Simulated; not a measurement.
A plane-wave DFT run (scalar-relativistic PAW potentials unless the input names others): input and command.

```yaml
crystal:
  lattice:
    - [4.0034880745, 0.0846142707, 0.0066755982]
    - [0.0846142707, 4.1799449706, 0.127559202]
    - [0.0066755982, 0.127559202, 4.0981795221]
  atoms:
    - { symbol: Xx, position: [-0.0192639963, -0.0073071953, 0.0286361152] }
    - { symbol: Cd, position: [0.5192639963, 0.5073071953, 0.4713638848] }
basis:
  ecutwfc: 420
kpoints:
  mp_grid: { grid: [10, 10, 10] }
hamiltonian:
  xc: pbe
scf:
  occupations: { method: gaussian, width: 0.1 }
  max_iter: 80
output:
  forces: true
  eigenvalues: true
  stress: true
```

```bash
dft run input.yaml --threads 1 --pin off --max-ram 1331MiB --backend cpu --events-out ev --progress --plain --runs-dir out
```

Question: Will this input run?

Answer: The program refuses it, because of an unknown element (crystal.atoms[0].symbol: "Ba" → "Xx"). With the sound run's settings it is accepted.

Abridged log:
```
Error: YAML parse error: error: line 7 column 17: `Xx` is not an element symbol (H … Og, case-exact)
 --> <input>:7:17
  |
5 |     - [0.0066755982, 0.127559202, 4.0981795221]
6 |   atoms:
7 |     - { symbol: Xx, position: [-0.0192639963, -0.0073071953, 0.0286361152] }
  |                 ^ `Xx` is not an element symbol (H … Og, case-exact)
8 |     - { symbol: Cd, position: [0.5192639963, 0.5073071953, 0.4713638848] }
9 | basis:
  |
```